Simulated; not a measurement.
Input, command and steps of a relaxation.

```yaml
crystal:
  lattice:
    - [4.6172770928, 0.0, 0.0]
    - [0.0, 2.8409566288, 0.0]
    - [0.0, 0.0, 4.9390972211]
  atoms:
    - { symbol: Nb, position: [0.25, 0.0, 0.1993142231] }
    - { symbol: Nb, position: [0.75, 0.0, 0.8006857769] }
    - { symbol: Rh, position: [0.25, 0.5, 0.6885539526] }
    - { symbol: Rh, position: [0.75, 0.5, 0.3114460474] }
basis:
  ecutwfc: 500
kpoints:
  mp_grid: { grid: [10, 14, 10] }
hamiltonian:
  xc: r2scan
scf:
  occupations: { method: gaussian, width: 0.1 }
output:
  forces: true
  stress: true
  eigenvalues: true
  write_density: true
  write_potential: true
  elf: true
  volumetric_format: npy
relax:
  adjacent_minimum: "off"
  f_tol: 0.01
  max_steps: 30
  cell: { stress_tol: 0.1, fix: [volume] }
```

```bash
dft run input.yaml --threads 1 --pin off --max-ram 2560MiB --backend cpu --events-out ev --progress --plain --runs-dir out
```

The calculation used DFT r2SCAN, scalar-relativistic, plane waves, PAW.

The volume is held at 1.03 times that of the relaxed cell.

Of 4 frames 3 are shown, positions in Å and forces in eV/Å; the SCF threshold varies from step to step. Steps run on the plane waves of an earlier cell, with a Pulay correction in the pressure. The basis is chosen afresh for the last frame, the zero of the energies, and at times for earlier ones too; energy and pressure step there, also at an unchanged geometry. The mark taken_back stands on steps that the optimiser undid.

```xyz
4
Lattice="4.6173 0.0000 0.0000 0.0000 2.8410 0.0000 0.0000 0.0000 4.9391" Properties=species:S:1:pos:R:3:forces:R:3 pbc="T T T" step=1 free_energy_over_end_meV_per_atom=0.29 pressure_GPa=-6.52
Nb    1.1543    0.0000    0.9844    0.0000    0.0000    0.0894
Nb    3.4630    0.0000    3.9547    0.0000    0.0000   -0.0894
Rh    1.1543    1.4205    3.4008    0.0000    0.0000    0.0078
Rh    3.4630    1.4205    1.5383    0.0000    0.0000   -0.0078
4
Lattice="4.6202 0.0000 0.0000 0.0000 2.8350 0.0000 0.0000 0.0000 4.9464" Properties=species:S:1:pos:R:3:forces:R:3 pbc="T T T" step=2 free_energy_over_end_meV_per_atom=0.57 pressure_GPa=-6.07 taken_back
Nb    1.1550    0.0000    1.0119    0.0000    0.0000   -0.0952
Nb    3.4651    0.0000    3.9345    0.0000    0.0000    0.0952
Rh    1.1550    1.4175    3.4189    0.0000    0.0000   -0.0750
Rh    3.4651    1.4175    1.5275    0.0000    0.0000    0.0750
4
Lattice="4.6190 0.0000 0.0000 0.0000 2.8382 0.0000 0.0000 0.0000 4.9421" Properties=species:S:1:pos:R:3:forces:R:3 pbc="T T T" step=4 free_energy_over_end_meV_per_atom=0.00 pressure_GPa=-6.33
Nb    1.1547    0.0000    0.9966    0.0000    0.0000    0.0025
Nb    3.4642    0.0000    3.9455    0.0000    0.0000   -0.0025
Rh    1.1547    1.4191    3.4063    0.0000    0.0000   -0.0038
Rh    3.4642    1.4191    1.5358    0.0000    0.0000    0.0038
```

Time: 6.5 min on 1 thread of Arm Neoverse V1, with other jobs on the host, peak memory 0.97 GiB.